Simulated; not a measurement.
# FeCu: the effect of functional

FeCu:

```
CELL_PARAMETERS angstrom
1.43827 -1.98793 0.00000
1.43827 1.98793 0.00000
0.00000 0.00000 4.13814
ATOMIC_POSITIONS crystal
Cu 0.50000 0.50000 0.50000
Fe 0.00000 0.00000 0.00000
```

The cell comes from a database or a generator and needn't be the stable form of this composition.

Alike in all runs:

```yaml
Program: an electronic-structure code
Task: band structure
Potentials_or_basis: built-in PAW
Cutoff: "420 eV (not typed: the program's choice for these potentials)"
k_mesh: 8 × 8 × 5
Occupations: fermi-dirac, width 0.05 eV
Spin: collinear spin, ferromagnetic start
Starting_moments: "[0.6, 3.0] μB"
```

```tsv
functional	pressure (GPa)	moment (μB)
LDA	-14.2	2.54
PBEsol	-7.1	2.60
RPBE	?	?
revPBE	5.3	2.60
BLYP	9.1	2.53
```

**Question.** What does the run with functional RPBE give?

**Answer.** Pressure 6.7 GPa; moment 2.61 μB.

Caveats: the PAW data sets come from PBE, with cores solved anew for the run's functional, which leaves a small shift of forces and pressure.

Runs at the PBE level aren't shown here.

Time and hardware: 5 timed runs behind this (inputs of 2 atoms) needed 5.8 to 7 s of wall time each (median 6 s), on 2 threads of Arm Neoverse V2. Among them: RPBE band structure, 5.8 s; revPBE band structure, 7 s. Each time covers all that its run computed. The hosts were shared with other jobs. The program was a development build.
